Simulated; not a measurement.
Telling polymorphs of BaCeO3 apart by ¹⁷O

Computed with an electronic-structure code: DFT, PBE, plane waves and PAW, scalar-relativistic, 420 eV cutoff. Q(¹⁷O) = -25.58 mb, I = 5/2. The cells come from the Materials Project (computed, not necessarily observed phases), with the atoms as given. Spin–orbit coupling is left out, which moves gradients at and beside heavy atoms (Ba, Ce) by some per cent and at some sites by far more.

(1) Rank the structures by their largest ¹⁷O |C_Q|, smallest first.
A.
BaCeO3
Space group R-3c:H (No. 167); a = 6.2869, c = 15.1138 Å, γ = 120.00°.

```csv
site,Wyckoff,site symmetry,x,y,z
Ba,6a,32,0.0000,0.0000,0.2500
Ce,6b,-3.,0.0000,0.0000,0.0000
O,18e,.2,0.2341,0.9008,0.5833
```
B.
BaCeO3
Space group Pnma (No. 62); a = 6.2476, b = 8.8126, c = 6.2597 Å.

| site | Wyckoff | site symmetry | x | y | z |
| --- | --- | --- | --- | --- | --- |
| Ba | 4c | .m. | 0.0233 | 0.2500 | 0.5067 |
| Ce | 4a | -1 | 0.5000 | 0.0000 | 0.5000 |
| O9 | 4c | .m. | 0.4827 | 0.2500 | 0.4252 |
| O13 | 8d | 1 | 0.2783 | 0.0404 | 0.7775 |

Results:

(1) B (0.600 MHz), A (0.717 MHz).

Timing: of two timed runs behind this (inputs of 10 to 20 atoms), the shorter took 11 s of wall time and the longer 79 s, on one thread of Arm Neoverse V2 or Intel Xeon Platinum 8259CL (Skylake/Cascade Lake). The hosts were shared with other jobs. The program was a development build.
